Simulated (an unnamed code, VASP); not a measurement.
**FePt3 (Isoferroplatinum), level by level in two programs**

```xyz
4
Lattice="3.8640 0.0000 0.0000 0.0000 3.8640 0.0000 0.0000 0.0000 3.8640" Properties=species:S:1:pos:R:3 pbc="T T T"
Pt    1.9320    1.9320    0.0000
Pt    1.9320    0.0000    1.9320
Pt    0.0000    1.9320    1.9320
Fe    0.0000    0.0000    0.0000
```

Single points on this cell with VASP 6.6.1 and the unnamed code. Each row is one pair of runs. Alike in all rows: spin: collinear, ferromagnetic start; k mesh: 7 × 7 × 7; the unnamed code's potentials, cutoff: unnamed-code PAW, 420 eV.

```tsv
level	smearing	VASP's potentials, cutoff	gap on the k mesh at the Fermi level (eV), VASP	gap on the k mesh at the Fermi level (eV), the unnamed code	pressure (GPa), VASP	pressure (GPa), the unnamed code	net moment per atom (μB), VASP	net moment per atom (μB), the unnamed code
PBE	fermi-dirac, width 0.05 eV	VASP PAW PBE potentials, release 64 (Pt, Fe), 520 eV	none	none	8.7	9.4	1.06	1.08
PBE	gaussian, width 0.02 eV	VASP PAW PBE potentials, release 54 (Pt, Fe), 520 eV	none	none	9.1	9.7	1.12	1.12
PBE	gaussian, width 0.012 eV	VASP PAW PBE potentials, release 64 (Pt, Fe), 520 eV	none	none	9.0	9.7	1.12	1.12
```

Pressure (GPa): the two programs differ by at most 0.65; net moment per atom (μB): the two programs differ by at most 0.013.

A gap of «none» marks a metal or a gap that the smearing closes.

Wall times: PBE single point in the unnamed code (3 runs), 4.6 to 14 s each on 1 to 2 threads. They ran on various AMD EPYC and Intel Xeon processors. The times give a sense of scale, and aren't a controlled comparison. The hosts were shared, so the times are rough. The unnamed code was a development build.
